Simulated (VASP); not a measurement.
# SrFeO3 in VASP: the effect of functional

Crystal: SrFeO3.

```
Sr Fe O
1.0
     3.82881    0.00000    0.00000
     0.00000    3.82881    0.00000
     0.00000    0.00000    3.82881
Sr Fe O
1 1 3
Direct
  0.00000 0.00000 0.00000
  0.50000 0.50000 0.50000
  0.50000 0.50000 0.00000
  0.50000 0.00000 0.50000
  0.00000 0.50000 0.50000
```

The cell is a database's computed one.

Alike in all runs:

| Quantity | Value |
| --- | --- |
| Program | VASP 6.6.1 |
| Task | band structure |
| Cutoff | 520 eV |
| k mesh | 5 × 5 × 5 |
| Occupations | fermi-dirac, width 0.05 eV |
| Spin | collinear spin, ferromagnetic start |
| Starting moments | [0.0, 3.0, 0.0, 0.0, 0.0] μB |

```csv
functional,potentials or basis,pressure (GPa)
LDA,"VASP PAW LDA potentials, release 64 (Sr_sv, Fe, O)",-12.0
PBEsol,"VASP PAW PBE potentials, release 64 (Sr_sv, Fe, O)",-5.9
RPBE,"VASP PAW PBE potentials, release 64 (Sr_sv, Fe, O)",6.4
revPBE,"VASP PAW PBE potentials, release 64 (Sr_sv, Fe, O)",5.1
BLYP,"VASP PAW PBE potentials, release 64 (Sr_sv, Fe, O)",?
AM05,"VASP PAW PBE potentials, release 64 (Sr_sv, Fe, O)",-5.1
PW91,"VASP PAW PBE potentials, release 64 (Sr_sv, Fe, O)",0.8
r2SCAN,"VASP PAW PBE potentials, release 64 (Sr_sv, Fe, O)",0.1
SCAN,"VASP PAW PBE potentials, release 64 (Sr_sv, Fe, O)",-1.0
TPSS,"VASP PAW PBE potentials, release 64 (Sr_sv, Fe, O)",-1.5
```

Task: What does the run with functional BLYP give?

Result: Pressure 7.2 GPa.

Caveats: a cell with one magnetic atom can't hold antiferromagnetic order, which such compounds often take; the PAW data sets were made with another functional, which shifts forces and pressure a little (some runs).

Runs at the PBE level aren't shown here.

Run times: 10 timed runs behind this (inputs of 5 atoms) needed 1.9 to 7.6 min of wall time each (median 3.4 min), on one MPI rank of Intel Xeon Platinum 8559C (Emerald Rapids). Of these: PBEsol band structure, 1.9 min; revPBE band structure, 2.7 min; AM05 band structure, 3.1 min; BLYP band structure, 3.7 min; r2SCAN band structure, 4.3 min; TPSS band structure, 7.6 min. Launch command: `mpirun -np 1 vasp_std > vasp.out`. This isn't a like-for-like benchmark. The hosts were shared with other jobs.
